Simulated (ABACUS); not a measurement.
# RuN (F-43m) in ABACUS: equation of state

How stiff is RuN in PBEsol, and what volume does it want? The cell is scaled to several volumes.

Program: ABACUS 3.10.1. These are calculated values, not measurements. Logs are shortened: lines on timing, memory, paths and dates and some standing lists are left out, and cuts for length are marked.

## Step 1: Starting point

The structure is cubic, space group F-43m (No. 216). Conventional cell: a = 4.564 Å, b = 4.564 Å, c = 4.564 Å, α = 90.00°, β = 90.00°, γ = 90.00°. Around Ru (site symmetry -43m) lie 4 N at 1.98 Å. Around N (site symmetry -43m) lie 4 Ru at 1.98 Å.

The cell comes from a database or a generator and needn't be the stable form of this composition.

## Step 2: Equation of state, PBEsol, 11.17 Å³/atom (volume scaled by 0.94)

Input file INPUT:

```
INPUT_PARAMETERS
suffix              RuN
calculation         scf
basis_type          pw
pseudo_dir          ./
symmetry            1
dft_functional      pbesol
ecutwfc             84
pseudo_rcut         7
nspin               1
nbands              15
ks_solver           dav
smearing_method     fd
smearing_sigma      0.00367493
scf_thr             1e-08
scf_nmax            100
mixing_type         broyden
mixing_beta         0.7
cal_force           1
cal_stress          1
kpar                4
```

Input file STRU:

```
ATOMIC_SPECIES
Ru 101.0700 Ru.upf
N 14.0070 N.upf

LATTICE_CONSTANT
1.8897261246

LATTICE_VECTORS
0.0000000000 2.2355497034 2.2355497034
2.2355497034 0.0000000000 2.2355497034
2.2355497034 2.2355497034 0.0000000000

ATOMIC_POSITIONS
Direct

Ru
0.0
1
0.0000000000 0.0000000000 0.0000000000 1 1 1

N
0.0
1
0.2500000000 0.2500000000 0.2500000000 1 1 1
```

Input file KPT:

```
K_POINTS
0
Gamma
10 10 10 0 0 0
```

Potentials or basis: PseudoDojo NC SR 0.4.1 PBEsol standard, plane waves.

Started as:

```sh
$ OMP_NUM_THREADS=1 mpirun -np 4 abacus > log
```

running log:

```text
ABACUS v3.10.1

               Atomic-orbital Based Ab-initio Computation at UStc

 ------------------------------------------------------------------------------------

 READING GENERAL INFORMATION
                           global_out_dir = OUT.RuN/
                           global_in_card = INPUT
                               pseudo_dir = ./
                              orbital_dir =
                                    DSIZE = 4
                                    GSIZE = 1

 READING UNITCELL INFORMATION
                                    ntype = 2
                  lattice constant (Bohr) = 1.88973
              lattice constant (Angstrom) = 1

 READING ATOM TYPE 1
                               atom label = Ru
                      L=0, number of zeta = 1
                      L=1, number of zeta = 1
                      L=2, number of zeta = 1
             number of atom for this type = 1

 READING ATOM TYPE 2
                               atom label = N
                      L=0, number of zeta = 1
                      L=1, number of zeta = 1
                      L=2, number of zeta = 1
             number of atom for this type = 1

                        TOTAL ATOM NUMBER = 2
DIRECT COORDINATES
    atom                   x                   y                   z     mag                  vx                  vy                  vz
taud_Ru1            0.0000000000        0.0000000000        0.0000000000  0.0000        0.0000000000        0.0000000000        0.0000000000
taud_N1            0.2500000000        0.2500000000        0.2500000000  0.0000        0.0000000000        0.0000000000        0.0000000000

                          Volume (Bohr^3) = 150.792
                             Volume (A^3) = 22.3451

 Lattice vectors: (Cartesian coordinate: in unit of a_0)
                   +0            +2.23555            +2.23555
             +2.23555                  +0            +2.23555
             +2.23555            +2.23555                  +0
 Reciprocal vectors: (Cartesian coordinate: in unit of 2 pi/a_0)
            -0.223659           +0.223659           +0.223659
            +0.223659           -0.223659           +0.223659
            +0.223659           +0.223659           -0.223659
 The esolver type has been set to : ksdft_pw

                PAO radial cut off (Bohr) = 7

 Read in pseudopotential file is Ru.upf
                     pseudopotential type = NC
          exchange-correlation functional = PBESOL
                 nonlocal core correction = 1
                        valence electrons = 16
                                     lmax = 2
                           number of zeta = 4
                     number of projectors = 6
                           L of projector = 0
[... 5 lines left out ...]
                PAO radial cut off (Bohr) = 7

 Read in pseudopotential file is N.upf
                     pseudopotential type = NC
          exchange-correlation functional = PBESOL
                 nonlocal core correction = 1
                        valence electrons = 5
                                     lmax = 1
                           number of zeta = 2
                     number of projectors = 4
                           L of projector = 0
                           L of projector = 0
                           L of projector = 1
                           L of projector = 1
     initial pseudo atomic orbital number = 14

 SETUP THE ELECTRONS NUMBER
            electron number of element Ru = 16
      total electron number of element Ru = 16
             electron number of element N = 5
       total electron number of element N = 5
            AUTOSET number of electrons:  = 21
                           occupied bands = 11
                                   NBANDS = 15
                                   NLOCAL = 18

%%%%%%%%%%%%%%%%%%%%%%%%%%%%%%%%%%%%%%%%%%%%%%%%%%%%%%%%%%%%%%%%%%%%%%%%%%%%%%%%%%%%%%%%%%%%%%%%%%%%%%%%%%
 Warning: the number of valence electrons in pseudopotential > 8 for Ru: [Kr] 4d7 5s1
 Pseudopotentials with additional electrons can yield (more) accurate outcomes, but may be less efficient.
 If you're confident that your chosen pseudopotential is appropriate, you can safely ignore this warning.
%%%%%%%%%%%%%%%%%%%%%%%%%%%%%%%%%%%%%%%%%%%%%%%%%%%%%%%%%%%%%%%%%%%%%%%%%%%%%%%%%%%%%%%%%%%%%%%%%%%%%%%%%%

 SETUP THE PLANE WAVE BASIS
 energy cutoff for charge/potential (unit:Ry) = 336
            fft grid for charge/potential = [ 36, 36, 36 ]
                        fft grid division = [ 1, 1, 1 ]
        big fft grid for charge/potential = [ 36, 36, 36 ]
                                     nbxx = 46656
                                     nrxx = 46656

 SETUP PLANE WAVES FOR CHARGE/POTENTIAL
                    number of plane waves = 15593
                         number of sticks = 823
[... 71 lines left out ...]
                       right hand lattice = 1
(for k-lattice: )
                             BRAVAIS TYPE = 2
                     BRAVAIS LATTICE NAME = 02. Cubic I (body-centered)
                                    ibrav = 2
                       right hand lattice = 1
                        ROTATION MATRICES = 48
                               nkstot_ibz = 47
K-POINTS REDUCTION ACCORDING TO SYMMETRY
     IBZ    DIRECT_X    DIRECT_Y    DIRECT_Z  WEIGHT  ibz2bz
       1  0.00000000  0.00000000  0.00000000  0.0010       0
       2  0.10000000  0.10000000  0.10000000  0.0080       1
       3  0.20000000  0.20000000  0.20000000  0.0080       2
       4  0.30000000  0.30000000  0.30000000  0.0080       3
       5  0.40000000  0.40000000  0.40000000  0.0080       4
       6  0.50000000  0.50000000  0.50000000  0.0040       5
[... 22 lines left out ...]
      29  0.50000000  0.50000000  0.10000000  0.0240      45
      30 -0.20000000  0.40000000  0.40000000  0.0120      46
[... 17 further k points ...]

                               nkstot now = 47
[... K-POINTS DIRECT COORDINATES: 47 rows ...]

           k-point number in this process = 12
       minimum distributed K point number = 11
[... stars of the k points ...]

[... K-POINTS CARTESIAN COORDINATES: 12 rows ...]

[... K-POINTS DIRECT COORDINATES: 12 rows ...]

 SETUP PLANE WAVES FOR WAVE FUNCTIONS
     energy cutoff for wavefunc (unit:Ry) = 84
              fft grid for wave functions = [ 36, 36, 36 ]
                    number of plane waves = 2421
                         number of sticks = 241

 PARALLEL PW FOR WAVE FUNCTIONS
     PROC   COLUMNS(POT)             PW
        1            241           2421
 --------------- sum -------------------
        1            241           2421

 SETUP NONLOCAL PSEUDOPOTENTIALS IN PLANE WAVE BASIS
 Ru non-local projectors:
 projector 1 L=0
 projector 2 L=0
 projector 3 L=1
 projector 4 L=1
 projector 5 L=2
 projector 6 L=2
 N non-local projectors:
 projector 1 L=0
 projector 2 L=0
 projector 3 L=1
 projector 4 L=1
      TOTAL NUMBER OF NONLOCAL PROJECTORS = 26

 Init Non-Local PseudoPotential table :
 Init Non-Local-Pseudopotential done.

                                     npwx = 1968

 Make real space PAO into reciprocal space.
       max mesh points in Pseudopotential = 701
     dq(describe PAO in reciprocal space) = 0.01
                                    max q = 1104

 number of pseudo atomic orbitals for Ru is 4
WARNING: norm of atomic wavefunction # 3 of atomic type Ru is 0.99978, renormalized
WARNING: norm of atomic wavefunction # 4 of atomic type Ru is 0.992281, renormalized

 number of pseudo atomic orbitals for N is 2
WARNING: norm of atomic wavefunction # 2 of atomic type N is 0.999902, renormalized

 -------------------------------------------
 SELF-CONSISTENT
 -------------------------------------------
                                 init_chg = atomic

 PW ALGORITHM --------------- ION=   1  ELEC=   1--------------------------------

 Density error is 0.804387963136
                          Error Threshold = 0.01
----------------------------------------------------------
     Energy           Rydberg                 eV
----------------------------------------------------------
 E_KohnSham     -222.2669246058      -3024.0966515746
 E_Harris       -226.6752373999      -3084.0748241415
 E_Fermi        1.3328626902         18.1345272380
----------------------------------------------------------
[... 75 lines left out ...]
 Density error is 6.42552622375e-09
                          Error Threshold = 1.50649859374e-09
----------------------------------------------------------
     Energy           Rydberg                 eV
----------------------------------------------------------
 E_KohnSham     -222.6943025610      -3029.9114269654
 E_KS(sigma->0) -222.6938168684      -3029.9048187792
 E_Harris       -222.6945479941      -3029.9147662548
 E_band         -8.6600982340        -117.8266812224
 E_one_elec     -56.1878915763       -764.4754840441
 E_Hartree      41.1447115694        559.8025199105
 E_xc           -39.9817542828       -543.9796742817
 E_Ewald        -167.6683968862      -2281.2455721777
 E_entropy(-TS) -0.0009713851        -0.0132163724
 E_descf        0.0000000000         0.0000000000
 E_exx          0.0000000000         0.0000000000
 E_Fermi        1.2885247538         17.5312786652
----------------------------------------------------------

 charge density convergence is achieved
 final etot is -3029.911427 eV
 EFERMI = 17.531278665 eV

 STATE ENERGY(eV) AND OCCUPATIONS    NSPIN == 1
 1/12 kpoint (Cartesian) = 0.0000 0.0000 0.0000 (1917 pws)
       1       -55.6681     0.00200000
       2       -25.6524     0.00200000
       3       -25.6524     0.00200000
       4       -25.6524     0.00200000
       5       0.405059     0.00200000
       6        10.0841     0.00200000
       7        10.0841     0.00200000
       8        10.0841     0.00200000
       9        15.8158     0.00200000
      10        15.8158     0.00200000
      11        18.8298    1.05309e-14
      12        22.2134    4.29429e-44
      13        22.2134    4.29429e-44
      14        22.2134    4.29429e-44
      15        32.6306        0.00000
[... 71 lines left out ...]
       2       -25.9241     0.00800000
       3       -25.6924     0.00800000
       4       -25.6924     0.00800000
       5        1.45086     0.00800000
       6        10.7939     0.00800000
       7        10.7939     0.00800000
       8        10.8046     0.00800000
       9        16.3631     0.00800000
      10        16.3631     0.00800000
      11        16.7815     0.00800000
      12        20.3138    5.42739e-27
      13        20.3138    5.42739e-27
      14        23.9806    7.67817e-59
      15        26.7911    2.97272e-83

[... levels at 6 further k points ...]

------------------------------------------------------------------------------------------
 TOTAL-FORCE (eV/Angstrom)
------------------------------------------------------------------------------------------
                       Ru1         0.0000000000         0.0000000000         0.0000000000
                        N1         0.0000000000         0.0000000000         0.0000000000
------------------------------------------------------------------------------------------

----------------------------------------------------------------
 TOTAL-STRESS (KBAR)
----------------------------------------------------------------
        65.9561691785         0.0000000000         0.0000000000
        -0.0000000000        65.9561691785         0.0000000000
        -0.0000000000         0.0000000000        65.9561691785
----------------------------------------------------------------
 TOTAL-PRESSURE: 65.956169 KBAR

 --------------------------------------------
 !FINAL_ETOT_IS -3029.9114269653764495 eV
 --------------------------------------------
```

It took 5.3 s on 4 MPI ranks of Intel Xeon Platinum 8559C (Emerald Rapids), shared host; peak memory 0.28 GiB.

What came out:

- Free energy: -3029.9114 eV
- Pressure: 6.6 GPa
- Band gap on the k mesh: none (metal or under the smearing width)

## Step 3: Equation of state, PBEsol, 11.41 Å³/atom (volume scaled by 0.96)

INPUT is that of step 2.

Changes to STRU since step 2:

```diff
@@ -8,5 +8,5 @@
 LATTICE_VECTORS
-0.0000000000 2.2355497034 2.2355497034
-2.2355497034 0.0000000000 2.2355497034
-2.2355497034 2.2355497034 0.0000000000
+0.0000000000 2.2512935299 2.2512935299
+2.2512935299 0.0000000000 2.2512935299
+2.2512935299 2.2512935299 0.0000000000
```

KPT is that of step 2.

Potentials or basis: PseudoDojo NC SR 0.4.1 PBEsol standard, plane waves.

Started as:

```sh
$ OMP_NUM_THREADS=1 mpirun -np 4 abacus > log
```

It took 5.4 s on 4 MPI ranks of Intel Xeon Platinum 8559C (Emerald Rapids), shared host; peak memory 0.28 GiB.

It converged, with:

| Quantity | Value |
| --- | --- |
| Free energy | -3029.9215 eV |
| Pressure | 0.2 GPa |
| Band gap on the k mesh | none (metal or under the smearing width) |

## Step 4: Equation of state, PBEsol, 11.65 Å³/atom (volume scaled by 0.98)

INPUT is that of step 3.

Changes to STRU since step 3:

```diff
@@ -8,5 +8,5 @@
 LATTICE_VECTORS
-0.0000000000 2.2512935299 2.2512935299
-2.2512935299 0.0000000000 2.2512935299
-2.2512935299 2.2512935299 0.0000000000
+0.0000000000 2.2668201828 2.2668201828
+2.2668201828 0.0000000000 2.2668201828
+2.2668201828 2.2668201828 0.0000000000
```

KPT is that of step 3.

Started as:

```sh
$ OMP_NUM_THREADS=1 mpirun -np 4 abacus > log
```

Wall time 5.4 s (4 MPI ranks of Intel Xeon Platinum 8559C (Emerald Rapids), shared host); peak memory 0.28 GiB.

It converged, with:

```yaml
Free_energy: -3029.9136 eV
Pressure: -5.6 GPa
Band_gap_on_the_k_mesh: none (metal or under the smearing width)
```

## Step 5: Equation of state, PBEsol, 11.89 Å³/atom

INPUT is that of step 4.

Changes to STRU since step 4:

```diff
@@ -8,5 +8,5 @@
 LATTICE_VECTORS
-0.0000000000 2.2668201828 2.2668201828
-2.2668201828 0.0000000000 2.2668201828
-2.2668201828 2.2668201828 0.0000000000
+0.0000000000 2.2821370000 2.2821370000
+2.2821370000 0.0000000000 2.2821370000
+2.2821370000 2.2821370000 0.0000000000
```

KPT is that of step 4.

Started as:

```sh
$ OMP_NUM_THREADS=1 mpirun -np 4 abacus > log
```

Wall time 5.9 s (4 MPI ranks of Intel Xeon Platinum 8559C (Emerald Rapids), shared host); peak memory 0.28 GiB.

The run converged. Its results:

* Free energy: -3029.8896 eV
* Pressure: -10.6 GPa
* Band gap on the k mesh: none (metal or under the smearing width)

## Step 6: Equation of state, PBEsol, 12.12 Å³/atom (volume scaled by 1.02)

INPUT is that of step 5.

Changes to STRU since step 5:

```diff
@@ -8,5 +8,5 @@
 LATTICE_VECTORS
-0.0000000000 2.2821370000 2.2821370000
-2.2821370000 0.0000000000 2.2821370000
-2.2821370000 2.2821370000 0.0000000000
+0.0000000000 2.2972509305 2.2972509305
+2.2972509305 0.0000000000 2.2972509305
+2.2972509305 2.2972509305 0.0000000000
```

KPT is that of step 5.

Potentials or basis: PseudoDojo NC SR 0.4.1 PBEsol standard, plane waves.

Started as:

```sh
$ OMP_NUM_THREADS=1 mpirun -np 4 abacus > log
```

Wall time 6.5 s (4 MPI ranks of Intel Xeon Platinum 8559C (Emerald Rapids), shared host); peak memory 0.28 GiB.

It converged, with:

* Free energy: -3029.8514 eV
* Pressure: -15.1 GPa
* Band gap on the k mesh: none (metal or under the smearing width)

## Step 7: Equation of state, PBEsol, 12.36 Å³/atom (volume scaled by 1.04)

INPUT is that of step 6.

Changes to STRU since step 6:

```diff
@@ -8,5 +8,5 @@
 LATTICE_VECTORS
-0.0000000000 2.2972509305 2.2972509305
-2.2972509305 0.0000000000 2.2972509305
-2.2972509305 2.2972509305 0.0000000000
+0.0000000000 2.3121685624 2.3121685624
+2.3121685624 0.0000000000 2.3121685624
+2.3121685624 2.3121685624 0.0000000000
```

KPT is that of step 6.

Started as:

```sh
$ OMP_NUM_THREADS=1 mpirun -np 4 abacus > log
```

Run time: 8.9 s. Hardware: 4 MPI ranks of Intel Xeon Platinum 8559C (Emerald Rapids), shared host; peak memory 0.28 GiB.

It converged, with:

| Property | Result |
| --- | --- |
| Free energy | -3029.8005 eV |
| Pressure | -19.2 GPa |
| Band gap on the k mesh | none (metal or under the smearing width) |

## Step 8: Equation of state, PBEsol, 12.60 Å³/atom (volume scaled by 1.06)

INPUT is that of step 7.

Changes to STRU since step 7:

```diff
@@ -8,5 +8,5 @@
 LATTICE_VECTORS
-0.0000000000 2.3121685624 2.3121685624
-2.3121685624 0.0000000000 2.3121685624
-2.3121685624 2.3121685624 0.0000000000
+0.0000000000 2.3268961477 2.3268961477
+2.3268961477 0.0000000000 2.3268961477
+2.3268961477 2.3268961477 0.0000000000
```

KPT is that of step 7.

Started as:

```sh
$ OMP_NUM_THREADS=1 mpirun -np 4 abacus > log
```

Run time: 9 s. Hardware: 4 MPI ranks of Intel Xeon Platinum 8559C (Emerald Rapids), shared host; peak memory 0.32 GiB.

Results (log left out):

```yaml
Free_energy: -3029.7383 eV
Pressure: -22.7 GPa
Band_gap_on_the_k_mesh: none (metal or under the smearing width)
```

## Step 9: Equation of state, PBEsol

Potentials or basis: PseudoDojo NC SR 0.4.1 PBEsol standard, plane waves.

This step only gathers the single runs of the series.

Results:

| Quantity | Value |
| --- | --- |
| Equilibrium volume | 11.42 Å³/atom |
| Bulk modulus | 290 GPa |
| Pressure derivative of the bulk modulus | 4.6 |

Energy against volume, from the lowest point:
```tsv
volume (Å³/atom)	energy (meV/atom)
11.173	5.03
11.410	0.00
11.648	3.97
11.886	15.95
12.123	35.06
12.361	60.50
12.599	91.59
```
